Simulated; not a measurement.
The system is LuBi2ClO4.

```
CELL_PARAMETERS angstrom
3.82320 0.00000 0.00000
0.00000 3.82320 0.00000
0.00000 0.00000 8.85600
ATOMIC_POSITIONS crystal
Bi 0.50000 0.50000 0.28070
Bi 0.50000 0.50000 0.71930
Lu 0.00000 0.00000 0.00000
Cl 0.00000 0.00000 0.50000
O 0.00000 0.50000 0.15200
O 0.50000 0.00000 0.15200
O 0.00000 0.50000 0.84800
O 0.50000 0.00000 0.84800
```

Base run:

```yaml
Program: an electronic-structure code
Functional: HSE06
Potentials_or_basis: built-in PAW
Cutoff: 420 eV
Density_cutoff: 1680 eV
k_mesh: 6 × 6 × 2
Occupations: fixed
Spin: no spin polarisation
```

Its results: band gap on the k mesh 2.47 eV, indirect (least direct gap 2.69 eV); largest force 0.759 eV/Å.

Q: The run is repeated on the same cell with these changes: functional from HSE06 to PBE0; level from hse06 to pbe0. What comes out?

A: Band gap on the k mesh 3.15 eV, indirect (least direct gap 3.37 eV); largest force 0.761 eV/Å.

Caveats: spin-orbit coupling is left out, which as a rule narrows the gap of such compounds by several tenths of an eV; the PAW data sets come from PBE, with cores solved anew for the run's functional, which leaves a small shift of forces and pressure.

Not every run made on this cell is shown here.

Wall times with 8 atoms in the input: PBE0 band structure, 70 s; HSE06 band structure, 72 s. They ran on one NVIDIA H100 GPU, with 2 threads of AMD EPYC 7R13 (Zen 3). Each time covers all that its run computed. The hosts were shared, so the times are rough. The program was a development build.
